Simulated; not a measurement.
Runs of the program on ZrS. Symmetry: Fm-3m, No. 225, cubic system. The conventional cell has a = 5.250 Å, b = 5.250 Å, c = 5.250 Å, α = 90.00°, β = 90.00°, γ = 90.00°. Around Zr (site symmetry m-3m) lie 6 S at 2.62 Å. S (site symmetry m-3m) has 6 Zr at 2.62 Å as nearest neighbours.

```csv
task,level,potentials or basis,spin,U,fixed moment (μB),cell,k mesh,cutoff (eV),smearing,start of the occupations,double counting,hubbard projectors,other functionals evaluated on the density,basis error allowed,gap on the mesh (eV),pressure (GPa),largest force (eV/Å)
single point,PBE,"all-electron LAPW, scalar-relativistic",off,-,-,"atoms moved at random, drawn with an rms of 0.05 Å",9 × 9 × 9,222,fermi-dirac 0.05 eV,-,-,-,-,0.001 eV/atom,none,-1.3,0.36
single point,PBE,"all-electron LAPW, scalar-relativistic",off,-,-,as given,9 × 9 × 9,212,fermi-dirac 0.05 eV,-,-,-,-,0.001 eV/atom,none,(a),-
density of states,r2SCAN+D3(BJ)+U,"all-electron LAPW, scalar-relativistic",off,Zr d U = 2 eV,-,as given,9 × 9 × 9,212,fermi-dirac 0.025 eV,auto,fll,ortho-atomic,-,0.001 eV/atom,none,-1.9,-
single point,PBE,"all-electron LAPW, scalar-relativistic",off,-,-,as given,6 × 6 × 6,195,fermi-dirac 0.04 eV,-,-,-,-,0.002 eV/atom,none,-1.3,-
single point,BLYP+D4,"all-electron LAPW, point nuclei","collinear, ferromagnetic start",-,-,as given,9 × 9 × 9,195,gaussian 0.05 eV,-,-,-,"LDA, PBE, PBEsol",0.002 eV/atom,none,-0.6,-
band structure,PBE+D3(BJ)+U,"all-electron LAPW, scalar-relativistic",off,Zr d U = 4.5 eV,-,"atoms moved at random, drawn with an rms of 0.02 Å",9 × 9 × 9,214,fermi-dirac 0.05 eV,auto,amf,ortho-atomic,-,0.001 eV/atom,-,-5.1,0.14
```

Task: Fill in the values left out.

Result: (a) -1.6.

Caveats: pairwise dispersion overbinds metals, which lowers pressure and volume (some runs); U is the effective U less J, on atomic orbitals that reach past the spheres (some runs); U without spin polarisation on a metal has little footing (some runs); the dispersion damping was fitted for another functional or another form of the correction (some runs); the k mesh is thin for a metal, which can move the energy by tens of meV per atom (some runs); the starting moments weren't kept (some runs).

A k mesh can miss the band edges, and the runs leave out spin-orbit coupling on Zr.

A gap of «none» marks a metal or a gap under the smearing width.

Time and hardware: 6 timed runs behind this (inputs of 2 atoms) took 7 s to 4.6 min of wall time each (median 27 s), on one thread of AMD EPYC 7R43 (Zen 3) or Intel Xeon Platinum 8375C (Ice Lake). Among them: PBE single point (3 runs), 7 to 71 s each; BLYP+D4 single point, 30 s; PBE+D3(BJ)+U band structure, 4.6 min. Launch command: `dft run input.yaml --threads 1 --pin off --max-ram 2560MiB --backend cpu --events-out ev --progress --plain --runs-dir out`. The times give a sense of scale, and aren't a controlled comparison. The hosts were shared with other jobs. The program was a development build.
